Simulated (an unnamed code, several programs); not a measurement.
ZnO (P4_2/mnm) from a database structure, relaxed with r2SCAN in the unnamed code (plane waves, PAW): the symmetry is P4_2/mnm (No. 136, tetragonal); a = 5.513 Å, c = 3.249 Å in the conventional setting, 12.34 Å³ an atom. Zn has 4 O at 1.94–2.01 Å; O has 4 Zn at 1.94–2.01 Å. The cell was then scaled with its shape and fractional coordinates held, which makes it stiffer than a relaxed compression. No spin polarisation and no zero-point or thermal motion.

```
V (Å³/atom)  E (meV/atom)
     11.603         22.14
     11.973          5.24
     12.343          0.00
     13.084         17.80
```

Question: Pass a cubic E = c₀ + c₁u + c₂u² + c₃u³, with u = V − 12.251 Å³, through these points.

Answer: c₀ = 0.31, c₁ = -6.768, c₂ = 37.959, c₃ = -5.5483 (meV and Å³).

Question: Where is the minimum, and what bulk modulus follows?

Answer: dE/du = 0 at u = +0.091, so V₀ = 12.34 Å³. B = V₀ d²E/dV² = 12.34 × (2c₂ + 6c₃u) = 12.34 × 72.889 = 900 meV/Å³, and 1 meV/Å³ is 0.16022 GPa: 144 GPa. A third-order Birch-Murnaghan fit to all five points gives 12.34 Å³ and 143 GPa.

Question: Predict the energy and the pressure at the withheld volume, 12.713 Å³.

Answer: With u = +0.462: E ≈ 4.74 meV and P = −dE/dV ≈ -3.97 GPa. The run gives 4.67 meV and, from its stress, -3.95 GPa.

Timing: 5 of the runs behind this (r2SCAN single point; inputs of 8 atoms) needed 6 to 9.3 s of wall time each (median 8 s), on 2 threads of Arm Neoverse V2. Launch command: `dft run input.yaml --threads 2 --pin off --max-ram 3686MiB --backend cpu --events-out ev --progress --plain --runs-dir out`. The hosts were shared, so the times are rough. The unnamed code was a development build.
